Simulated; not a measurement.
# Ce2O2S-type Gd₂SO₂

**The experiment.** The Crystallography Open Database holds a measured cell of trigonal Gd2SO2 (space group P-3m1) at 293 K (2022, doi:10.1021/acs.chemmater.1c04105): a, c = 3.853, 6.666 Å, 17.15 Å³/atom.

Level of theory: DFT, PBE, scalar-relativistic, collinear spin; plane waves to 420 eV with PAW datasets, 8×4×4 k-mesh, Gaussian smearing of 0.05 eV. The datasets are the program's generated set soft_2.

```xyz
10
Lattice="3.8679 0.0000 0.0000 -3.8679 6.6953 -0.0002 0.0000 -0.0002 6.6896" Properties=species:S:1:pos:R:3 pbc="T T T"
Gd    0.0000    2.2327    1.8812
Gd    1.9340    1.1147    4.8083
O     0.0000    2.2309    4.2100
O     1.9340    1.1165    2.4796
S     0.0000    6.6953   -0.0002
Gd   -1.9340    5.5804    1.8811
Gd    0.0000    4.4624    4.8082
O    -1.9340    5.5786    4.2099
O     0.0000    4.4642    2.4795
S     1.9340    3.3477   -0.0001
```

The start was a prototype's sites filled with these elements; the Crystallography Open Database holds the compound in this structure.

Magnetic state: antiferromagnetic, site spin moments Gd 6.79, -6.79 μB.

The cell above was scaled in volume, and shape and atoms were relaxed at each volume within its symmetry. Energies are counted from the cell above.

```tsv
V (Å³/atom)	ΔE (meV/atom)	P (GPa)	gap on the mesh (eV)	largest moment (μB)
16.37	20.1	7.1	2.57	6.77
16.63	10.4	4.9	2.52	6.78
16.98	2.5	2.3	2.45	6.79
17.32	0.0	0.0	2.38	6.79
17.67	2.3	-2.1	2.30	6.80
18.02	8.9	-4.0	2.22	6.80
18.54	?	?	?	?
19.06	50.4	-8.5	1.97	6.81
```

(1) Fill in the withheld row.

(2) What do the points give for the equilibrium volume, the bulk modulus and its pressure derivative (third-order Birch–Murnaghan)?

Answers:

(1) ΔE (meV/atom): 26.0, P (GPa): -6.4, gap on the mesh (eV): 2.10, largest moment (μB): 6.81.

(2) V0 = 17.32 Å³/atom, B0 = 111 GPa, B0′ = 4.5.

B0·V0 = 110.8 GPa × 17.32 Å³ = 11.98 eV/atom sets the scale: near the minimum ΔE ≈ ½ B0 V0 x², with x = V/V0 − 1, and a pressure of 1.1 GPa squeezes the volume by about 1 %. At the ends of the curve: x = −5.5 % predicts 18.1 meV/atom and the run gives 20.1; x = +10.0 % predicts 60.0 meV/atom and the run gives 50.4. The curve is steeper than the parabola on the compressed side and flatter on the expanded side: the bulk modulus rises with pressure.

**Comparison.** The computed cell (3.866, 6.690 Å, 17.32 Å³/atom) differs from the database's by +1.0 % in volume, about +0.3 % in length. PBE usually overestimates volumes by a few per cent.

Semilocal functionals without a U place occupied f levels too high and empty ones too low, so gaps that touch them come out too small. For elements this heavy, spin–orbit coupling would shift levels and gaps; it isn't included here. The run wasn't fully tested for a lower electronic state. Site moments are of spin, integrated over atomic spheres.

Time and hardware: 8 of the runs behind this (inputs of 10 atoms) took 85 s to 2.5 min of wall time each (median 2 min), on 4 threads of Arm Neoverse V1. Launch command: `dft run input.yaml --threads 4 --pin off --max-ram 8192MiB --backend cpu --events-out ev --progress --plain --runs-dir out`. The hosts were shared, so the times are rough. The program was a development build.
